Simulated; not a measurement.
## Telling polymorphs of Al3NO3 apart by Al-27

The numbers come from a DFT calculation (PBE, plane waves and PAW, scalar-relativistic, 420 eV cutoff). Q(Al-27) = 146.6 mb, I = 5/2. The cells come from the Materials Project (computed, not necessarily observed phases), with the atoms as given. Spin–orbit coupling is left out.

**Question.** A calculated Al-27 parameter set reads: |C_Q| = 9.29 MHz, η = 0.04 (share 33 %); |C_Q| = 10.8 MHz, η = 0.05 (share 33 %); |C_Q| = 18.4 MHz, η = 0.09 (share 33 %). Which structure does it belong to?
A.
Al3NO3
Space group R-3m:H (No. 166); a = 5.6616, c = 14.0922 Å, γ = 120.00°.

| site | Wyckoff | site symmetry | x | y | z |
| --- | --- | --- | --- | --- | --- |
| Al1 | 6c | 3m | 0.0000 | 0.0000 | 0.8667 |
| Al3 | 3b | -3m | 0.0000 | 0.0000 | 0.5000 |
| Al4 | 9e | .2/m | 0.1667 | 0.8333 | 0.3333 |
| N | 6c | 3m | 0.0000 | 0.0000 | 0.2631 |
| O | 18h | .m | 0.8418 | 0.1582 | 0.4177 |
B.
Al3NO3
```cif
data_Al3NO3
_symmetry_space_group_name_H-M 'Pnma'
_symmetry_Int_Tables_number 62
_cell_length_a 5.7101
_cell_length_b 5.6618
_cell_length_c 8.0683
_cell_angle_alpha 90.000
_cell_angle_beta 90.000
_cell_angle_gamma 90.000
loop_
_atom_site_label
_atom_site_type_symbol
_atom_site_symmetry_multiplicity
_atom_site_Wyckoff_symbol
_atom_site_fract_x
_atom_site_fract_y
_atom_site_fract_z
Al1 Al 4 c 0.0079 0.2500 0.6173
Al3 Al 4 c 0.7494 0.2500 0.2424
Al5 Al 4 a 0.0000 0.0000 0.0000
N N 4 c 0.7738 0.2500 0.0083
O17 O 8 d 0.0016 0.0132 0.2465
O18 O 4 c 0.2410 0.2500 0.0126
```

**Answer.** B. Al3NO3 in Pnma gives |C_Q| = 9.29 MHz, η = 0.04 (share 33 %); |C_Q| = 10.8 MHz, η = 0.05 (share 33 %); |C_Q| = 18.4 MHz, η = 0.09 (share 33 %); there Al has 1 N at 1.89 Å, 5 O at 1.95–1.98 Å or 1 N at 1.83 Å, 3 O at 1.85 Å or 2 N at 1.92 Å, 4 O at 1.98–1.99 Å. Al3NO3 in R-3m gives |C_Q| = 0.333 MHz, η = 0.00 (share 17 %); |C_Q| = 11.0 MHz, η = 0.00 (share 33 %); |C_Q| = 19.6 MHz, η = 0.05 (share 50 %); there Al has 6 O at 1.94 Å or 1 N at 1.83 Å, 3 O at 1.85 Å or 2 N at 1.91 Å, 4 O at 1.99 Å.

Of two timed runs behind this (inputs of 14 to 28 atoms), the shorter needed 14 s of wall time and the longer 26 s, on one thread of Arm Neoverse V1 or Intel Xeon Platinum 8488C (Sapphire Rapids). Launch command: `dft run input.yaml --threads 1 --pin off --max-ram 2560MiB --backend cpu --events-out ev --progress --plain --runs-dir out`. The hosts were shared, so the times are rough. The program was a development build.
